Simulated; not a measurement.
Ga: changes ranked by their effect on the pressure

```
CELL_PARAMETERS angstrom
-1.38440 1.38440 2.31122
1.38440 -1.38440 2.31122
1.38440 1.38440 -2.31122
ATOMIC_POSITIONS crystal
Ga 0.00000 0.00000 0.00000
```

The cell is the one relaxed in the Materials Project (mp-140), not relaxed further here; entries there can be hypothetical.

Theory: DFT, LDA, all-electron LAPW, scalar-relativistic.

Settings: a Γ-centred 18×18×18 k mesh, Fermi–Dirac smearing of 0.05 eV, basis error target 0.5 meV/atom, no spin polarisation.

In this reference run the pressure is -1.9 GPa (positive in compression). Each change below is made alone, on the same k mesh, with fractional coordinates held unless an atom is moved; x, y and z are the Cartesian axes.

One change shifts the pressure by +1.5 GPa. Which?
A. functional r2scan
B. volume scaled by 1.025
C. no relativity
D. volume scaled by 0.975
E. functional pbesol
F. functional pbe

D. The others give: functional pbesol, +2.0 GPa; volume scaled by 1.025, -1.3 GPa; no relativity, +0.1 GPa; functional r2scan, +2.5 GPa; functional pbe, +5.9 GPa.

Timing: 7 timed runs behind this needed 23 to 38 s of wall time each (median 34 s), on one thread (processor not recorded). The program was a development build.
